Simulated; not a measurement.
The system is TaP.

```
CELL_PARAMETERS angstrom
-1.66250 1.66250 5.70070
1.66250 -1.66250 5.70070
1.66250 1.66250 -5.70070
ATOMIC_POSITIONS crystal
Ta 0.74958 0.74958 0.00000
Ta 0.49958 0.99958 0.50000
P 0.16642 0.16642 0.00000
P 0.91642 0.41642 0.50000
```

The cell is a database's computed one.

- Program: an electronic-structure code
- Task: relaxation of cell and atoms
- Functional: PBEsol
- Potentials or basis: built-in PAW
- Cutoff: 420 eV (not typed: the program's choice for these potentials)
- k mesh: 11 × 11 × 11
- Occupations: fermi-dirac, width 0.05 eV
- Spin: no spin polarisation

At the start: volume 15.76 Å³/atom.

Task: How do energy, volume and symmetry change on relaxing?

Result: It ends after 5 steps and the volume is 15.44 Å³/atom (-2.0 %); space group I4_1md (No. 109, to 0.05 Å).

Step by step:
```tsv
step	energy change (eV)	largest force (eV/Å)	volume (Å³)
1	0.0000	0.0135	63.02
2	-0.0066	0.0272	60.82
3	-0.0176	0.0014	61.79
4	-0.0176	0.0013	61.76
5	-0.0172	0.0013	61.76
```

Final structure:
```
CELL_PARAMETERS angstrom
-1.65500 1.65500 5.63746
1.65500 -1.65500 5.63746
1.65500 1.65500 -5.63746
ATOMIC_POSITIONS crystal
Ta 0.74936 0.74936 0.00000
Ta 0.49936 0.99936 0.50000
P 0.16664 0.16664 0.00000
P 0.91664 0.41664 0.50000
```

Caveat: the plane-wave basis is chosen anew once the cell has moved, so the energies of steps on either side of that aren't comparable; the PAW data sets come from PBE, with cores solved anew for the run's functional, which leaves a small shift of forces and pressure.

A run of the PBEsol cell relaxation behind this (4 atoms in its input) needed 81 s of wall time on one thread of Intel Xeon at 2.3 GHz, with a peak memory of 0.52 GiB. Launch command: `dft run input.yaml --threads 1 --pin off --max-ram 3584MiB --backend cpu --events-out ev --progress --plain --runs-dir out`. The host was shared, so the time is rough. The program was a development build.
